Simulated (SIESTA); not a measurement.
SrC2:

```
Sr C
1.0
    -2.05715    2.05715    3.38300
     2.05715   -2.05715    3.38300
     2.05715    2.05715   -3.38300
Sr C
1 2
Direct
  0.00000 0.00000 0.00000
  0.58800 0.58800 0.00000
  0.41200 0.41200 0.00000
```

Base run:

```yaml
Program: SIESTA 5.4.2
Functional: BLYP
Potentials_or_basis: PseudoDojo 0.4 standard (PBE files)
Basis: DZP (energy shift 0.003 Ry; two zetas on semicore shells; d shell added on Sr)
Grid_cutoff: 500 Ry
Energy_shift: 0.003 Ry
k_mesh: 9 × 9 × 9
Occupations: fermi-dirac, width 0.05 eV
Spin: no spin polarisation
```

Its results: band gap on the k mesh 2.15 eV, indirect (least direct gap 2.88 eV); pressure 13.1 GPa; largest force 10.310 eV/Å.

The run is repeated on the same cell with these changes: functional from BLYP to PBEsol; potentials or basis from PseudoDojo 0.4 standard (PBE files) to PseudoDojo 0.4 standard (PBEsol files). What comes out?

Band gap on the k mesh 1.87 eV, indirect (least direct gap 2.63 eV); pressure 9.5 GPa; largest force 10.784 eV/Å.

Caveats: the basis of atomic orbitals isn't converged, which shifts pressures, moduli and gaps; the potentials were made for another functional, which shifts forces and pressure (some runs); forces of over 1 eV/Å show positions far from the minimum, so gaps and moduli don't describe the material at rest (some runs).

A k mesh can miss the band edges.

Not every run made on this cell is shown here.

Wall-clock times with 3 atoms in the input: PBEsol band structure, 31 s on one thread of Arm Neoverse V2; BLYP band structure, 95 s on one thread of Intel Xeon at 2.5 GHz (Skylake/Cascade Lake). Launch command of the longer: `siesta < SrC2.fdf > SrC2.out 2>&1`. This isn't a like-for-like benchmark. The hosts were shared with other jobs, which can slow a run.
